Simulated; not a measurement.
# CdTe: frozen-core PAW against all-electron methods

```yaml
crystal:
  lattice:
    - [4.63327, 0.00000, 0.00000]
    - [-2.31663, 4.01253, 0.00000]
    - [0.00000, 0.00000, 7.45038]
  atoms:
    - { symbol: Cd, position: [0.33333, 0.66667, 0.00036] }
    - { symbol: Cd, position: [0.66667, 0.33333, 0.50036] }
    - { symbol: Te, position: [0.33333, 0.66667, 0.37464] }
    - { symbol: Te, position: [0.66667, 0.33333, 0.87464] }
```

Atom numbers follow the list: Cd1, Cd2, Te3, Te4.

The cell is the one relaxed in the Materials Project (mp-12779), not relaxed further here; entries there can be hypothetical. The listed cell was then made from it by scaling, straining or moving an atom.

Spin–orbit coupling is left out, though it moves levels of the heavy atoms by tenths of an eV or more.

Levels of theory: DFT, PBEsol, PAW with the program's default frozen-core files, scalar-relativistic; DFT, PBEsol, all-electron LAPW, scalar-relativistic.

For PAW: a Γ-centred 8×8×4 k mesh, Fermi–Dirac smearing of 0.01 eV, cutoff 420 eV, no spin polarisation; the PAW files were made with PBE, and the program remakes their frozen cores for this functional. LAPW targets a basis error of 0.5 meV/atom. The runs share mesh, smearing and spin set-up. Plane-wave (PAW) pressures include the program's estimate of the Pulay term.

Stress and pressure are positive in compression.

PAW results:

| quantity | PAW |
| --- | --- |
| pressure (GPa) | -0.49 |
| stress xx (GPa) | -0.99 |
| stress zz (GPa) | 0.51 |
| force on Cd1, z (eV/Å) | -0.136 |
| force on Te3, z (eV/Å) | 0.136 |
| band gap (eV) | 0.670 |

(1) What does full-potential LAPW give for the same quantities?

Answers

(1) 
```csv
quantity,LAPW
pressure (GPa),-0.48
stress xx (GPa),-0.98
stress zz (GPa),0.52
"force on Cd1, z (eV/Å)",-0.136
"force on Te3, z (eV/Å)",0.136
band gap (eV),0.671
```

Of two timed runs behind this (inputs of 4 atoms), the shorter took 8.4 s of wall time and the longer 59 s, on one thread of Intel Xeon 6975P-C (Granite Rapids). Launch command: `dft run input.yaml --threads 1 --pin off --max-ram 6144MiB --backend cpu --events-out ev --progress --plain --runs-dir out`. The hosts were shared with other jobs. The program was a development build.
